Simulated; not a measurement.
Relaxing Be₅Fe

Method: DFT PBE, scalar-relativistic, plane waves, PAW. Cutoff 420 eV, Γ-centred k mesh, Gaussian smearing, collinear spin, first started from parallel moments.

A relaxed cell is given with its space group left out.

```xyz
6
Lattice="0.0000 2.9133 2.9133 2.9133 0.0000 2.9133 2.9133 2.9133 0.0000" Properties=species:S:1:pos:R:3 pbc="T T T"
Be    2.1903    0.7229    2.1903
Be    0.7229    0.7229    0.7229
Be    0.7229    2.1903    2.1903
Be    2.1903    2.1903    0.7229
Be    2.9133    2.9133    2.9133
Fe    4.3699    4.3699    4.3699
```

The zero of energy is the elements' standard structures at the same level; no fitted shifts are applied.

(1) What space group does it have?

(2) What is its formation energy per atom?

(3) Is it a metal?

(4) What net moment does it keep?

Answers

(1) F-43m (No. 216). Conventional cell: a = 5.827 Å. Be on Wyckoff site e (4 atoms of the primitive cell) is coordinated by 6 Be at 2.04–2.08 Å, 3 Fe at 2.41 Å and 3 Be at 2.42 Å; Be on Wyckoff site b (1 atom of the primitive cell) has 12 Be at 2.42 Å and 4 Fe at 2.52 Å; Fe is coordinated by 16 Be at 2.41–2.52 Å.

(2) -0.09 eV/atom.

(3) Yes, bands cross the Fermi level on the 12×12×12 mesh.

(4) 0.25 μB per atom, with site moments up to 1.35 μB.

The final run used a 12×12×12 mesh on its 6-atom cell and 0.10 eV smearing. For metals, differences of a few meV/atom aren't resolved.

Cost: 2 runs of about 1.4 core-minutes in all, on Arm Neoverse V2 (shared hosts).